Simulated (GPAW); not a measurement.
Crystal: InRh.

```xyz
2
Lattice="3.1960 0.0000 0.0000 0.0000 3.1960 0.0000 0.0000 0.0000 3.1960" Properties=species:S:1:pos:R:3 pbc="T T T"
In    1.5980    1.5980    1.5980
Rh    0.0000    0.0000    0.0000
```

```yaml
Program: GPAW 26.7.0
Task: relaxation of cell and atoms
Functional: PBEsol
Dispersion: D4
Potentials_or_basis: PAW data sets generated in the run's folder for this functional
Cutoff: 600 eV
Basis: pw
k_mesh: 8 × 8 × 8
Occupations: fermi-dirac, width 0.05 eV
Spin: no spin polarisation
```

At the start: pressure -3.8 GPa; volume 16.32 Å³/atom.

Q: How do energy, volume and symmetry change on relaxing?

A: Over 3 steps the energy falls by 4.3 meV/atom and the volume is 15.96 Å³/atom (-2.2 %); space group Pm-3m (No. 221, to 0.05 Å).

Step by step:
```tsv
step	energy change (eV)	largest force (eV/Å)	pressure (GPa)	volume (Å³)
1	0.0000	0.0000	-3.82	32.65
2	-0.0052	0.0000	-2.41	32.37
3	-0.0086	0.0000	0.09	31.92
```

Final structure:
```cif
data_structure
_symmetry_space_group_name_H-M 'P 1'
_symmetry_Int_Tables_number 1
_cell_length_a 3.1723
_cell_length_b 3.1723
_cell_length_c 3.1723
_cell_angle_alpha 90.000
_cell_angle_beta 90.000
_cell_angle_gamma 90.000
_cell_volume 31.92
loop_
_atom_site_label
_atom_site_type_symbol
_atom_site_fract_x
_atom_site_fract_y
_atom_site_fract_z
_atom_site_occupancy
In1 In 0.50000 0.50000 0.50000 1
Rh1 Rh 0.00000 0.00000 0.00000 1
```

Caveat: the real-space grid changes only in steps as the cell moves; pairwise dispersion overbinds metals, which lowers pressure and volume.

Timing: the PBEsol+D4 cell relaxation behind this (2 atoms in its input) took 58 s on one thread of Arm Neoverse V1. The host was shared with other jobs.
